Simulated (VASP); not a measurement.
# InTe (Fm-3m) in VASP: notebook

One crystal, InTe, is run at these levels: r2SCAN+rVV10, PBE; tasks: single point.

Program: VASP 6.6.1. These are calculated values, not measurements. Logs are shortened: lines on timing, memory, paths and dates and some standing lists are left out, and cuts for length are marked.

### Step 1. The structure

Symmetry: Fm-3m, No. 225, cubic system. Conventional cell: a = 6.160 Å, b = 6.160 Å, c = 6.160 Å, α = 90.00°, β = 90.00°, γ = 90.00°. Te (site symmetry m-3m) is surrounded by 6 In at 3.08 Å. In (site symmetry m-3m) is surrounded by 6 Te at 3.08 Å.

### Step 2. Single point, r2SCAN+rVV10, collinear spin, zero start

POSCAR

```
InTe
1.0
    0.0000000000      3.0800000000      3.0800000000
    3.0800000000      0.0000000000      3.0800000000
    3.0800000000      3.0800000000      0.0000000000
Te In
1 1
Direct
    0.5000000000      0.5000000000      0.5000000000
    0.0000000000      0.0000000000      0.0000000000
```

INCAR.step1

```
SYSTEM = InTe
ALGO = Normal
EDIFF = 1E-4
ENCUT = 520
GGA = PE
ISMEAR = -1
ISPIN = 2
LASPH = .TRUE.
LCHARG = .FALSE.
LREAL = .FALSE.
LWAVE = .TRUE.
MAGMOM = 0 0
NBANDS = 20
NELM = 150
PREC = Accurate
SIGMA = 0.05
```

INCAR.step2

```
SYSTEM = InTe
ALGO = Normal
BPARAM = 11.95
CPARAM = 0.0093
EDIFF = 1E-7
ENCUT = 520
ISIF = 2
ISMEAR = -1
ISPIN = 2
ISTART = 1
IVDW_NL = 2
LASPH = .TRUE.
LCHARG = .FALSE.
LMIXTAU = .TRUE.
LORBIT = 11
LREAL = .FALSE.
LUSE_VDW = .TRUE.
LWAVE = .FALSE.
MAGMOM = 0 0
METAGGA = R2SCAN
NBANDS = 20
NELM = 150
PREC = Accurate
SIGMA = 0.05
```

KPOINTS

```
k-points
0
G
  8 8 8
  0 0 0
```

Potentials or basis: VASP PAW PBE potentials, release 64 (Te, In_d).

Started as:

```bash
> cat potpaw_PBE.64/Te/POTCAR potpaw_PBE.64/In_d/POTCAR > POTCAR
> cp INCAR.step1 INCAR
> mpirun -np 1 vasp_std > vasp.out
> cp INCAR.step2 INCAR
> mpirun -np 1 vasp_std > vasp.out
```

OUTCAR:

```text
SYSTEM = InTe
   BPARAM = 11.95
   EDIFF = 1E-7
   ENCUT = 520
   ISIF = 2
   ISMEAR = -1
   ISPIN = 2
   ISTART = 1
   IVDW_NL = 2
   LASPH = .TRUE.
   LORBIT = 11
   LREAL = .FALSE.
   METAGGA = R2SCAN
   NELM = 150
   PREC = Accurate

 ion  position               nearest neighbor table
   1  0.500  0.500  0.500-   2 3.08   2 3.08   2 3.08   2 3.08   2 3.08   2 3.08
   2  0.000  0.000  0.000-   1 3.08   1 3.08   1 3.08   1 3.08   1 3.08   1 3.08

  LATTYP: Found a face centered cubic cell.
 ALAT       =     6.1600000000

  Lattice vectors:

 A1 = (   0.0000000000,   3.0800000000,   3.0800000000)
 A2 = (   3.0800000000,   0.0000000000,   3.0800000000)
 A3 = (   3.0800000000,   3.0800000000,   0.0000000000)

Analysis of symmetry for initial positions (statically):
=====================================================================
 Subroutine PRICEL returns:
 Original cell was already a primitive cell.

 Routine SETGRP: Setting up the symmetry group for a
 face centered cubic supercell.

 Subroutine GETGRP returns: Found 48 space group operations
 (whereof 48 operations were pure point group operations)
 out of a pool of 48 trial point group operations.

The static configuration has the point symmetry O_h .

Analysis of symmetry for dynamics (positions and initial velocities):
=====================================================================
 Subroutine PRICEL returns:
 Original cell was already a primitive cell.

 Routine SETGRP: Setting up the symmetry group for a
 face centered cubic supercell.

 Subroutine GETGRP returns: Found 48 space group operations
 (whereof 48 operations were pure point group operations)
 out of a pool of 48 trial point group operations.

The dynamic configuration has the point symmetry O_h .

Analysis of structural, dynamic, and magnetic symmetry:
=====================================================================
 Subroutine PRICEL returns:
 Original cell was already a primitive cell.

 Routine SETGRP: Setting up the symmetry group for a
 face centered cubic supercell.

 Subroutine GETGRP returns: Found 48 space group operations
 (whereof 48 operations were pure point group operations)
 out of a pool of 48 trial point group operations.

The overall configuration has the point symmetry O_h .

 Subroutine INISYM returns: Found 48 space group operations
 (whereof 48 operations are pure point group operations),
 and found     1 'primitive' translations

----------------------------------------------------------------------------------------

                                     Primitive cell

  volume of cell :      58.4362

  direct lattice vectors                    reciprocal lattice vectors
     0.000000000  3.080000000  3.080000000    -0.162337662  0.162337662  0.162337662
     3.080000000  0.000000000  3.080000000     0.162337662 -0.162337662  0.162337662
     3.080000000  3.080000000  0.000000000     0.162337662  0.162337662 -0.162337662

  length of vectors
     4.355777772  4.355777772  4.355777772     0.281177079  0.281177079  0.281177079

  position of ions in fractional coordinates (direct lattice)
     0.500000000  0.500000000  0.500000000
     0.000000000  0.000000000  0.000000000

  ion indices of the primitive-cell ions
   primitive index   ion index
                 1           1
                 2           2

----------------------------------------------------------------------------------------

 KPOINTS: k-points

Automatic generation of k-mesh.
 Grid dimensions read from file:
 generate k-points for:    8    8    8

 Generating k-lattice:

  Cartesian coordinates                     Fractional coordinates (reciprocal lattice)
    -0.020292208  0.020292208  0.020292208     0.125000000  0.000000000  0.000000000
     0.020292208 -0.020292208  0.020292208     0.000000000  0.125000000  0.000000000
     0.020292208  0.020292208 -0.020292208     0.000000000  0.000000000  0.125000000

  Length of vectors
     0.035147135  0.035147135  0.035147135

  Shift w.r.t. Gamma in fractional coordinates (k-lattice)
     0.000000000  0.000000000  0.000000000

 Subroutine IBZKPT returns following result:
 ===========================================

 Found     29 irreducible k-points:

 Following reciprocal coordinates:
            Coordinates               Weight
  0.000000  0.000000  0.000000      1.000000
  0.125000  0.000000  0.000000      8.000000
  0.250000  0.000000  0.000000      8.000000
  0.375000  0.000000  0.000000      8.000000
  0.500000  0.000000  0.000000      4.000000
  0.125000  0.125000  0.000000      6.000000
[... 16 lines left out ...]
  0.500000  0.250000  0.125000     48.000000
 -0.375000  0.250000  0.125000     24.000000
 [... further k-points ...]
   k-points           NKPTS =     29   k-points in BZ     NKDIM =     29   number of bands    NBANDS=     20
   number of dos      NEDOS =    301   number of ions     NIONS =      2
   total plane-waves  NPLWV =  32768
   dimension x,y,z NGX =    32 NGY =   32 NGZ =   32
   dimension x,y,z NGXF=    64 NGYF=   64 NGZF=   64
   ions per type =               1   1
   NGX,Y,Z   is equivalent  to a cutoff of  12.21, 12.21, 12.21 a.u.
   NGXF,Y,Z  is equivalent  to a cutoff of  24.43, 24.43, 24.43 a.u.
 SYSTEM =  InTe
   PREC   = accura    normal or accurate (medium, high low for compatibility)
   ISTART =      1    job   : 0-new  1-cont  2-samecut
   ICHARG =      0    charge: 1-file 2-atom 10-const
   ISPIN  =      2    spin polarized calculation?
   LNONCOLLINEAR =      F non collinear calculations
   LSORBIT =      F    spin-orbit coupling
   LASPH  =      T    aspherical Exc in radial PAW
   ENCUT  =  520.0 eV  38.22 Ry    6.18 a.u.   8.10  8.10  8.10*2*pi/ulx,y,z
   NELM   =    150;   NELMIN=  2; NELMDL=  0     # of ELM steps
   EDIFF  = 0.1E-06   stopping-criterion for ELM
   LREAL  =      F    real-space projection
   EDIFFG = 0.1E-05   stopping-criterion for IOM
   NSW    =      0    number of steps for IOM
   IBRION =     -1    ionic relax: 0-MD 1-quasi-New 2-CG
   NFREE  =      0    steps in history (QN), initial steepest desc. (CG)
   ISIF   =      2    stress and relaxation
   ISYM   =      2    0-nonsym 1-usesym 2-fastsym
   POTIM  = 0.5000    time-step for ionic-motion
   TEBEG  =    0.0;   TEEND  =   0.0 temperature during run
   PSTRESS=    0.0 pullay stress
   NELECT =      19.0000    total number of electrons
   NUPDOWN=      -1.0000    fix difference up-down
   EMIN   =  10.00;   EMAX   =-10.00  energy-range for DOS
   EFERMI =   0.00;   METHOD = LEGACY
   ISMEAR =    -1;   SIGMA  =   0.05  broadening in eV -4-tet -1-fermi 0-gaus
   EFERMI_NEDOS =   21; number of points for ismear=-14 and -15
   IALGO  =     38    algorithm
   IMIX   =      4    mixing-type and parameters
     AMIX     =   0.40;   BMIX     =  1.00
     AMIX_MAG =   1.60;   BMIX_MAG =  1.00
  volume/ion in A,a.u.               =      29.22       197.17
  Fermi-wavevector in a.u.,A,eV,Ry     =   1.125724  2.127310 17.242049  1.267255
  Thomas-Fermi vector in A             =   2.262403
   LORBIT       =     11    0 simple, 1 ext, 2 COOP (PROOUT), +10 PAW based schemes
   METAGGA = R2SCAN    functional components
   LHFCALC =     F    Hartree Fock is set to
   AEXX    =    0.0000 exact exchange contribution
   IVDW_NL    =     2    kernel type
   BPARAM     =11.9500
   IVDW    =     0    specifies the selected vdW correction
   LEPSILON=     F    determine dielectric tensor
   LRPA    =     F    only Hartree local field effects (RPA)
 spin polarized calculation
  energy-cutoff  :      520.00
  volume of cell :       58.44
 maximum number of plane-waves:      1591
   NGX = 17   NGY = 17   NGZ = 17

 number of electron      19.0000007 magnetization       0.0000001

 number of electron      19.0000007 magnetization      -0.0000000

 Free energy of the ion-electron system (eV)
  ---------------------------------------------------
  ext. energy  EPLUGINS =         0.00000000
  ---------------------------------------------------
  free energy    TOTEN  =       -48.23151120 eV

  energy without entropy =      -48.22039966  energy(sigma->0) =      -48.22595543

 E-fermi :   7.1362     XC(G=0): -10.2617

 val. band max:        7.0662846642   @ k =   0.3750   0.2500   0.1250
 cond. band min:       7.1659841758   @ k =   0.5000   0.2500   0.1250
 fundamental gap:      0.0996995116
 Fermi energy:         7.1361959753

 spin component 1

 k-point     1 :       0.0000    0.0000    0.0000
  band No.  band energies     occupation
      1      -8.3208      1.00000
      2      -8.3208      1.00000
      3      -8.2868      1.00000
      4      -8.2868      1.00000
      5      -8.2868      1.00000
      6      -6.1950      1.00000
[... 12 lines left out ...]
     19      15.2952      0.00000
     20      17.5619      0.00000
[... 507 lines left out ...]
 k-point    24 :      -0.3750    0.2500    0.1250
  band No.  band energies     occupation
      1      -8.4176      1.00000
      2      -8.3429      1.00000
      3      -8.2805      1.00000
      4      -8.2693      1.00000
      5      -8.2541      1.00000
      6      -4.6388      1.00000
[... 12 lines left out ...]
     19      21.0077      0.00000
     20      22.0186      0.00000

 [... further k-points ...]

 spin component 2

 k-point     1 :       0.0000    0.0000    0.0000
  band No.  band energies     occupation
      1      -8.3208      1.00000
      2      -8.3208      1.00000
      3      -8.2868      1.00000
      4      -8.2868      1.00000
      5      -8.2868      1.00000
      6      -6.1950      1.00000
[... 12 lines left out ...]
     19      15.2952      0.00000
     20      17.5619      0.00000
[... 507 lines left out ...]
 k-point    24 :      -0.3750    0.2500    0.1250
  band No.  band energies     occupation
      1      -8.4176      1.00000
      2      -8.3429      1.00000
      3      -8.2805      1.00000
      4      -8.2693      1.00000
      5      -8.2541      1.00000
      6      -4.6388      1.00000
[... 12 lines left out ...]
     19      21.0077      0.00000
     20      22.0186      0.00000

 [... further k-points ...]

------------------------ aborting loop because EDIFF is reached ----------------------------------------

  FORCE on cell =-STRESS in cart. coord.  units (eV):
  Direction    XX          YY          ZZ          XY          YZ          ZX
  --------------------------------------------------------------------------------------
  -------------------------------------------------------------------------------------
  Total        0.4108420      0.4108420      0.4108420      0.0000000      0.0000000      0.0000000
  in kB       11.2642745     11.2642745     11.2642745      0.0000000      0.0000000      0.0000000
  external PRESSURE =      11.2642745 kB  Pullay stress =       0.0000000 kB

 VOLUME and BASIS-vectors are now :
 -----------------------------------------------------------------------------
  energy-cutoff  :      520.00
  volume of cell :       58.44
      direct lattice vectors                 reciprocal lattice vectors
     0.000000000  3.080000000  3.080000000    -0.162337662  0.162337662  0.162337662
     3.080000000  0.000000000  3.080000000     0.162337662 -0.162337662  0.162337662
     3.080000000  3.080000000  0.000000000     0.162337662  0.162337662 -0.162337662

 POSITION                                       TOTAL-FORCE (eV/Angst)
 -----------------------------------------------------------------------------------
      3.08000      3.08000      3.08000         0.000000      0.000000     -0.000000
      0.00000      0.00000      0.00000         0.000000      0.000000      0.000000
 -----------------------------------------------------------------------------------
    total drift:                                0.000000     -0.000000     -0.000000

  FREE ENERGIE OF THE ION-ELECTRON SYSTEM (eV)
  ---------------------------------------------------
  free  energy   TOTEN  =       -48.2315112004 eV

  energy  without entropy=      -48.2203996602  energy(sigma->0) =      -48.22595543

 total charge

# of ion       s       p       d       tot
------------------------------------------
    1        1.381   2.011   0.035   3.427
    2        0.957   0.493   9.873  11.323
--------------------------------------------------
tot          2.339   2.503   9.908  14.750

 magnetization (x)

# of ion       s       p       d       tot
------------------------------------------
    1       -0.000  -0.000  -0.000  -0.000
    2       -0.000   0.000   0.000  -0.000
--------------------------------------------------
tot         -0.000  -0.000   0.000  -0.000
```

Wall time 3.1 min (1 thread of Intel Xeon Platinum 8375C at 2.90GHz (Ice Lake), shared host); peak memory 0.38 GiB.

What came out:

```
Free energy                                           : -48.2315 eV
Pressure                                              : 1.1 GPa
Band gap on the k mesh                                : none (metal or under the smearing width)
Net moment                                            : 0.00 μB per cell
Valence electrons inside the program's atomic spheres : Te 3.43; In 11.32
```

Levels at points of the mesh, in eV from the Fermi level:
Spin up:
```csv
k point,band 5,band 6,band 7,band 8,band 9,band 10,band 11,band 12,band 13,band 14
"(0.00, 0.00, 0.00)",-15.42,-13.33,-2.10,-1.99,-1.99,-1.99,5.51,5.51,5.51,5.67
"(0.50, 0.00, 0.00)",-15.40,-12.08,-7.44,-1.71,-1.71,1.25,1.93,1.93,2.21,9.08
"(0.50, 0.50, 0.00)",-15.38,-11.41,-5.70,-4.18,-3.68,-3.68,2.80,7.23,7.23,8.53
```
Spin down:
| k point | band 6 | band 7 | band 8 | band 9 | band 10 | band 11 | band 12 | band 13 |
| --- | --- | --- | --- | --- | --- | --- | --- | --- |
| (0.00, 0.00, 0.00) | -13.33 | -2.10 | -1.99 | -1.99 | -1.99 | 5.51 | 5.51 | 5.51 |
| (0.50, 0.00, 0.00) | -12.08 | -7.44 | -1.71 | -1.71 | 1.25 | 1.93 | 1.93 | 2.21 |
| (0.50, 0.50, 0.00) | -11.41 | -5.70 | -4.18 | -3.68 | -3.68 | 2.80 | 7.23 | 7.23 |

Caveat: the PAW data sets were made with another functional, which shifts forces and pressure a little; pairwise dispersion overbinds metals, which lowers pressure and volume.

### Step 3. Single point, PBE

INCAR

```
SYSTEM = InTe
PREC = Accurate
ENCUT = 520
EDIFF = 1E-6
ISMEAR = -1
SIGMA = 0.03
LREAL = .False.
LASPH = .True.
NELM = 100
ALGO = Fast
ISIF = 2
LWAVE = .False.
LCHARG = .False.
GGA = PE
NBANDS = 16
```

KPOINTS

```
regular mesh
0
Gamma
  4 4 4
  0 0 0
```

POSCAR is that of step 2.

Potentials or basis: VASP PAW PBE potentials, release 64 (Te, In_d).

Started as:

```bash
> cat potpaw_PBE.64/Te/POTCAR potpaw_PBE.64/In_d/POTCAR > POTCAR
> mpirun -np 1 vasp_std > vasp.out
```

It took 8.2 s on 1 thread of Intel Xeon Platinum 8375C at 2.90GHz (Ice Lake), shared host; peak memory 0.17 GiB.

The run converged. Its results:

| Quantity | Value |
| --- | --- |
| Free energy | -6.3334 eV |
| Pressure | 2.5 GPa |
| Band gap on the k mesh | none (metal or under the smearing width) |

Levels at points of the mesh, in eV from the Fermi level:
| k point | band 7 | band 8 | band 9 | band 10 | band 11 | band 12 |
| --- | --- | --- | --- | --- | --- | --- |
| (0.00, 0.00, 0.00) | -1.54 | -0.96 | -0.96 | -0.96 | 5.99 | 5.99 |
| (0.50, 0.00, 0.00) | -6.33 | -0.71 | -0.71 | 1.80 | 2.62 | 2.62 |
| (0.50, 0.50, 0.00) | -4.59 | -3.34 | -2.61 | -2.61 | 3.43 | 7.59 |

Caveat: the k mesh is coarse (spacing up to 0.44 Å⁻¹), so the values aren't converged.
